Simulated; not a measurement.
TiSeS: the effect of functional

Crystal: TiSeS.

```xyz
3
Lattice="3.4883 0.0000 0.0000 -1.7441 3.0209 0.0000 0.0000 0.0000 6.1819" Properties=species:S:1:pos:R:3 pbc="T T T"
Se    1.7441    1.0070    1.5035
Ti    0.0000    2.0140    6.0952
S     0.0000    0.0000    4.7651
```

The cell comes from a database or a generator and needn't be the stable form of this composition.

Alike in all runs:

* Program: an electronic-structure code
* Task: band structure
* Potentials or basis: all-electron LAPW, scalar-relativistic
* Cutoff: 245 eV (chosen from the basis error)
* Basis error allowed: 0.002 eV/atom
* k mesh: 9 × 9 × 5
* Occupations: fermi-dirac, width 0.05 eV
* Spin: no spin polarisation

Question: One run gave: pressure -2.8 GPa; largest force 0.15 eV/Å. Which functional did it use?
A. PBEsol
B. LDA
C. r2SCAN

Answer: A.

```csv
functional,pressure (GPa),largest force (eV/Å)
PBEsol,-2.8,0.15
LDA,-5.2,0.32
r2SCAN,0.0,0.02
```

Caveats: this functional lacks dispersion, which binds the layers, so the pressure and a relaxed spacing across them are unreliable (some runs).

Wall time of the runs with 3 atoms in the input: LDA band structure, 19 s; PBEsol band structure, 19 s; r2SCAN band structure, 24 s. They ran on 2 threads of Arm Neoverse V1. This isn't a like-for-like benchmark. The hosts were shared with other jobs. The program was a development build.
